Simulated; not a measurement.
MnNi3:

```
Ni Mn
1.0
     3.59300    0.00000    0.00000
     0.00000    3.59300    0.00000
     0.00000    0.00000    3.59300
Ni Mn
3 1
Cartesian
  1.7965 1.7965 0.0000
  1.7965 0.0000 1.7965
  0.0000 1.7965 1.7965
  0.0000 0.0000 0.0000
```

Alike in all runs: program unnamed; functional PBEsol; potentials or basis built-in PAW; cutoff 420 eV (not typed: the program's choice for these potentials); k mesh 7 × 7 × 7; occupations fermi-dirac, width 0.05 eV.

Starts and where they ended:

| start | free energy over the lowest (meV/atom) | net moment (μB) | site or absolute moments (μB) | gap |
| --- | --- | --- | --- | --- |
| collinear spin, antiferromagnetic start of up to 4 μB | 0.0 | -4.81 | Ni -0.56; Mn -3.17 | none (metal or under the smearing width) |
| collinear spin, random start of up to 2.55 μB | 0.0 | 4.81 | Ni +0.56; Mn +3.17 | none (metal or under the smearing width) |
| collinear spin, ferromagnetic start of up to 5.5 μB | 0.0 | 4.81 | Ni +0.56; Mn +3.17 | none (metal or under the smearing width) |
| collinear spin, ferromagnetic start of up to 4 μB | 0.0 | 4.81 | Ni +0.56; Mn +3.17 | none (metal or under the smearing width) |
| collinear spin, ferrimagnetic start of up to 2 μB | 0.0 | -4.81 | Ni -0.56; Mn -3.17 | none (metal or under the smearing width) |
| no spin polarisation | 269.8 | - | - | none (metal or under the smearing width) |

Allowing spin polarisation gains 270 meV/atom. A still lower state may exist.

Caveats: the cell is far from rest, so the order of the states can change on relaxing; the starting moments weren't kept (some runs).

Cost: 6 timed runs behind this (PBEsol single point; inputs of 4 atoms) needed 1.4 to 23 s of wall time each (median 10 s), on 2 threads of Arm Neoverse V2. Launch command: `dft run input.yaml --threads 2 --pin off --max-ram 5632MiB --backend cpu --events-out ev --progress --plain --runs-dir out`. The hosts were shared with other jobs. The program was a development build.
